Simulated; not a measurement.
Energy ranking of CaF₂ structures

Theory: DFT PBE, scalar-relativistic, plane waves, PAW. All cells share a 420 eV cutoff and Γ-centred k meshes spaced at most 0.3 Å⁻¹ (0.19 for metals, 2π included).

Temperature and zero-point effects are left out. The comparison covers the computed candidates alone. No dispersion correction is applied, so the spacing between layers, chains or molecules is poorly fixed, and with it the volume and density (CaF2 R3m, CaF2 I4_1/amd). No run is spin-polarised.

```tsv
#	started from	space group	atoms	V (Å³/atom)	ΔE (meV/atom)	gap on mesh (eV)
1	database cell	Fm-3m (No. 225)	3	14.0	0	7.14
2	database cell	Pnma (No. 62)	12	12.9	52	7.47
3	database cell	Pmc2_1 (No. 26)	6	14.7	181	6.28
4	database cell	P4/mmm (No. 123)	3	14.1	241	5.16
5	3R molybdenite type	R3m (No. 160)	3	17.0	385	5.58
6	CaC2 type	I4/mmm (No. 139)	3	12.4	399	5.05
7	ThSi2 type, changed	I4_1/amd (No. 141)	6	17.0	482	4.86
```

The lowest structure: Space group Fm-3m (No. 225), cubic, a = 5.512 Å. Ca is coordinated by 8 F at 2.39 Å; F has 4 Ca at 2.39 Å and 6 F at 2.76 Å. Its energy against the elements is -3.921 eV/atom. The zero of energy is the lowest elemental structures computed at the same level (F₂ as a molecule); no fitted shifts are applied.

Space group Fm-3m (No. 225). a = 5.512 Å, b = 5.512 Å, c = 5.512 Å, α = 90.00°, β = 90.00°, γ = 90.00°
```csv
atom,site,symmetry,x,y,z
Ca,4a,m-3m,0.0000,0.0000,0.0000
F,8c,-43m,0.2500,0.2500,0.7500
```

The second: Space group Pnma (No. 62), orthorhombic, a = 6.007 Å, b = 3.647 Å, c = 7.080 Å. Ca has 7 F at 2.33–2.44 Å and 2 F at 2.86 Å; F on Wyckoff site c (4 atoms of the primitive cell) has 3 Ca at 2.34–2.44 Å; F on Wyckoff site c (4 atoms of the primitive cell) is coordinated by 4 Ca at 2.33–2.37 Å, 7 F at 2.73–2.82 Å and 1 F at 3.07 Å.

(1) Which structure would take over first under pressure, if all were incompressible?

Results:

(1) Number 2, Pnma (No. 62), has the least ΔE/ΔV: 52 meV/atom over 13.95 − 12.93 Å³/atom, about 8.1 GPa. This crude estimate ignores compression.

Time and hardware: 16 of the runs behind this took 1.1 s to 3.8 min of wall time each (median 12 s), on 1 to 4 threads of various AMD EPYC, Arm Neoverse and Intel Xeon processors (where recorded). Of these: PBE cell relaxation (13 runs), 1.1 s to 3.8 min each on 1 to 4 threads; PBE relaxation (2 atoms), 25 s on one thread. Launch command of the longest: `dft run input.yaml --threads 1 --pin off --max-ram 2560MiB --backend cpu --events-out ev --progress --plain --runs-dir out`. This isn't a like-for-like benchmark. Some hosts were shared, and the program was a development build.
